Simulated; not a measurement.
# ScAs: electron density at the nuclei under pressure

```
CELL_PARAMETERS angstrom
0.00000 2.74113 2.74113
2.74113 0.00000 2.74113
2.74113 2.74113 0.00000
ATOMIC_POSITIONS crystal
Sc 0.00000 0.00000 0.00000
As 0.50000 0.50000 0.50000
```

Atom numbers follow the list: Sc1, As2.

The conventional cell has a = 5.482 Å, b = 5.482 Å, c = 5.482 Å, α = 90.00°, β = 90.00°, γ = 90.00°. Around Sc (atom 1) lie 6 As at 2.74 Å. As (atom 2) is surrounded by 6 Sc at 2.74 Å.

Structure from Materials Project entry mp-2052 (possibly hypothetical), not relaxed further.

Level of theory: DFT, PBEsol, all-electron PAW with datasets made for the crystal, scalar-relativistic.

Settings: a Γ-centred 10×10×10 k mesh, Fermi–Dirac smearing of 0.05 eV, cutoff 240 eV (chosen by the program for this cell), no spin polarisation.

The contact density is the mean electron density over the nuclear volume; its changes follow the s electrons' response to bonding and compression. Changes below are taken from the unscaled cell, where it is 48470.4 e/Å³ at Sc1, 235116 e/Å³ at As2.

```tsv
V/V(cell)	P (GPa)	Δρ(0) Sc1 (e/Å³)	Δρ(0) As2 (e/Å³)
0.9405	2.1	?	?
1.0000	-3.4	0.00	0.00
1.0600	-7.5	-0.08	?
```

Question: Give the missing entry: row "0.9405", column "Δρ(0) As2 (e/Å³)".

Answer: -0.34.

Question: Fill in "Δρ(0) As2 (e/Å³)" for the row "1.0600".

Answer: 0.67.

Question: Give the missing entry: row "0.9405", column "Δρ(0) Sc1 (e/Å³)".

Answer: 0.09.

The datasets are made afresh for each cell, so very small changes are uncertain.

Run times: 3 timed runs behind this (inputs of 2 atoms) took 6.1 to 12 s of wall time each, on one thread (processor not recorded). Launch command: `dft run input.yaml --threads 1 --pin off --max-ram 2048MiB --backend cpu --events-out ev --progress --plain --runs-dir out`. The program was a development build.
